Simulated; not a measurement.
The system is IrO2.

```
Ir O
1.0
     4.90337    0.00000    0.00000
     0.00000    4.90337    0.00000
     0.00000    0.00000    4.90337
Ir O
4 8
Direct
  0.00000 0.00000 0.00000
  0.00000 0.50000 0.50000
  0.50000 0.00000 0.50000
  0.50000 0.50000 0.00000
  0.34987 0.34987 0.34987
  0.65013 0.84987 0.15013
  0.15013 0.65013 0.84987
  0.84987 0.15013 0.65013
  0.65013 0.65013 0.65013
  0.34987 0.15013 0.84987
  0.84987 0.34987 0.15013
  0.15013 0.84987 0.34987
```

Measurements of this composition are mostly on another form, of space group No. 136.

Base run:

```yaml
Program: an electronic-structure code
Functional: PBEsol
Potentials_or_basis: built-in PAW
Cutoff: "420 eV (not typed: the program's choice for these potentials)"
k_mesh: 5 × 5 × 5
Occupations: fermi-dirac, width 0.05 eV
Spin: no spin polarisation
```

Its results: band gap on the k mesh none (metal or under the smearing width); pressure -8.0 GPa; largest force 0.074 eV/Å.

Task: After a change of settings the same cell gave: band gap on the k mesh none (metal or under the smearing width); pressure -5.8 GPa; largest force 0.076 eV/Å. Which change was it?
A. hubbard terms from none to Ir d U = 4 eV; hubbard projectors from none to ortho-atomic (the default)
B. functional from PBEsol to RPBE; k mesh from 5 × 5 × 5 to 6 × 6 × 6
C. functional from PBEsol to revPBE; k mesh from 5 × 5 × 5 to 6 × 6 × 6
D. hubbard terms from none to Ir d U = 3 eV; hubbard projectors from none to ortho-atomic (the default)

Result: A.

Caveats: the PAW data sets come from PBE, with cores solved anew for the run's functional, which leaves a small shift of forces and pressure; U without spin polarisation on a metal has little footing (some runs).

Runs at the PBE level aren't shown here.

Timing: 10 timed runs behind this (inputs of 12 atoms) took 1.9 to 9.8 s of wall time each (median 3 s), on 4 threads of various AMD EPYC, Arm Neoverse and Intel Xeon processors. For example: PBEsol single point, 1.9 s; PBEsol+U single point (6 runs), 2.9 to 3.5 s each; RPBE band structure, 4.8 s; revPBE band structure, 9.8 s. Launch command: `dft run input.yaml --threads 4 --pin off --max-ram 11264MiB --backend cpu --events-out ev --progress --plain --runs-dir out`. Each time covers all that its run computed. The hosts were shared, and the program was a development build.
